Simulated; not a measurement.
# I: the effect of target pressure

The system is I.

```xyz
1
Lattice="0.0000 2.3656 3.9098 2.1922 0.0000 3.9098 2.1922 2.3656 0.0000" Properties=species:S:1:pos:R:3 pbc="T T T"
I     0.0000    0.0000    0.0000
```

Alike in all runs:

* Program: an electronic-structure code
* Task: relaxation of cell and atoms
* Functional: PBEsol
* Potentials or basis: built-in PAW
* Cutoff: 420 eV (not typed: the program's choice for these potentials)
* k mesh: 9 × 9 × 9
* Occupations: fermi-dirac, width 0.05 eV
* Spin: no spin polarisation

Each run relaxes the cell or the atoms first.

Question: One run gave: relaxed volume 27.94 Å³/atom. Which target pressure did it use?
A. 2 GPa
B. 20 GPa
C. 0 GPa
D. 5 GPa
E. 10 GPa

Answer: E.

| target pressure | relaxed volume (Å³/atom) |
| --- | --- |
| 0 GPa | 37.41 |
| 2 GPa | 33.36 |
| 5 GPa | 30.60 |
| 10 GPa | 27.94 |
| 20 GPa | 24.79 |
| 30 GPa | 22.53 |

Caveats: the plane-wave basis is chosen anew once the cell has moved, so the energies of steps on either side of that aren't comparable; an odd number of electrons without spin polarisation forces a metal; a magnetic or distorted state may lie lower; the PAW data sets come from PBE, with cores solved anew for the run's functional, which leaves a small shift of forces and pressure; the volume moved by over 15 % (some runs).

Timing: 6 timed runs behind this (PBEsol cell relaxation) took 5.8 to 11 s of wall time each (median 6.8 s), on 2 threads of AMD EPYC 9R45 (Zen 5). Launch command: `dft run input.yaml --threads 2 --pin off --max-ram 5632MiB --backend cpu --events-out ev --progress --plain --runs-dir out`. The hosts were shared with other jobs. The program was a development build.
